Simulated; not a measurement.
All-electron card of CrN

```
CELL_PARAMETERS angstrom
0.00000 2.07200 2.07200
2.07200 0.00000 2.07200
2.07200 2.07200 0.00000
ATOMIC_POSITIONS crystal
Cr 0.00000 0.00000 0.00000
N 0.50000 0.50000 0.50000
```

Atom numbers follow the list: Cr1, N2.

The cell is COD entry 1010974, as deposited and not checked against the literature; nothing was relaxed.

Other magnetic orders may lie lower; this is the state that the run reached.

Methods: DFT, PBE, all-electron LAPW, scalar-relativistic; DFT, PBE, PAW with the program's default frozen-core files, scalar-relativistic; DFT, PBE, all-electron PAW with datasets made for the crystal, scalar-relativistic.

For LAPW: a Γ-centred 14×14×14 k mesh, Fermi–Dirac smearing of 0.05 eV, basis error target 0.5 meV/atom, spin-polarised from start moments Cr1 3 μB. PAW takes a cutoff of 420 eV at this cell. The crystal-made all-electron datasets (AE datasets) take a cutoff of 420 eV at this cell. The runs share mesh, smearing and spin set-up. Values come from LAPW unless marked.

- Pressure at this cell: 0.17 GPa
- Band gap: none: bands cross the Fermi level, a metal
- Moment of the cell: 2.46 μB
- Moments in the spheres: Cr1 2.33, N2 -0.02 μB
- Density of states at the Fermi level (0.2 eV bin): 3.23 states/eV per cell
- Löwdin charges (with 0.06 e of the cell spilling out of the atomic basis, so their sizes and signs hang on that basis): Cr1 0.86, N2 -0.80 e
- Bader charges (from the PAW run): Cr1 +1.49, N2 -1.49 e
- Contact hyperfine fields (crystal-made datasets): Cr1 -13.5, N2 -1.1 T, core polarisation included, positive along the moment of the spin-up electrons
- Volume per atom: 8.90 Å³

Timing: 3 timed runs behind this (inputs of 2 atoms) took 32 to 76 s of wall time each, on one thread (processor not recorded). The program was a development build.
